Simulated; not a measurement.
PtSeS: single point with HSE06 form with a typed share of exact exchange

Crystal: PtSeS.

```
CELL_PARAMETERS angstrom
3.68248 0.00000 0.00000
-1.84124 3.18912 0.00000
0.00000 0.00000 5.42638
ATOMIC_POSITIONS crystal
Pt 0.33333 0.66667 0.00807
Se 0.00000 0.00000 0.76167
S 0.66667 0.33333 0.23026
```

The cell comes from a database or a generator and needn't be the stable form of this composition.

```
Program             : unnamed code
Task                : single point
Functional          : HSE06 form with a typed share of exact exchange
Potentials or basis : built-in PAW
Cutoff              : 420 eV (not typed: the program's choice for these potentials)
k mesh              : 4 × 4 × 3
Occupations         : fermi-dirac, width 0.05 eV
Spin                : no spin polarisation
```

* Pressure: -4.6 GPa
* Largest force: 0.613 eV/Å
* Band gap on the k mesh: 0.76 eV, indirect (least direct gap 1.28 eV)

Forces on the atoms (eV/Å):
```
Pt   0.000  0.000 -0.122
Se   0.000  0.000  0.613
S    0.000  0.000 -0.491
```

Stress tensor (GPa, compression positive):
```
-5.14  0.00  0.00
 0.00 -5.14  0.00
 0.00  0.00 -3.40
```

Levels at points of the mesh, in eV from the valence-band top:
```csv
k point,band 18,band 19,band 20,band 21,band 22,band 23
"(0.00, 0.00, 0.00)",-0.97,-0.97,0.00,2.41,2.41,5.01
"(0.00, -0.50, 0.00)",-3.22,-3.13,-2.90,1.70,2.77,5.54
```

Run time: 15 s on 1 × NVIDIA H100 80GB HBM3 with 2 threads of AMD EPYC 7R13 Processor (Zen 3) (shared host), peak memory 1.9 GiB.

Caveat: the k mesh is coarse (spacing up to 0.49 Å⁻¹), so the values aren't converged, least of all with exact exchange; odd divisions of the mesh miss points on the zone boundary, where band edges often lie, so the gap on the mesh can be too wide; spin-orbit coupling is left out, which moves the levels of the heavy elements; the PAW data sets come from PBE, with cores solved anew for the run's functional, which leaves a small shift of forces and pressure; the thresholds are loose for stress. A k mesh can miss the band edges.
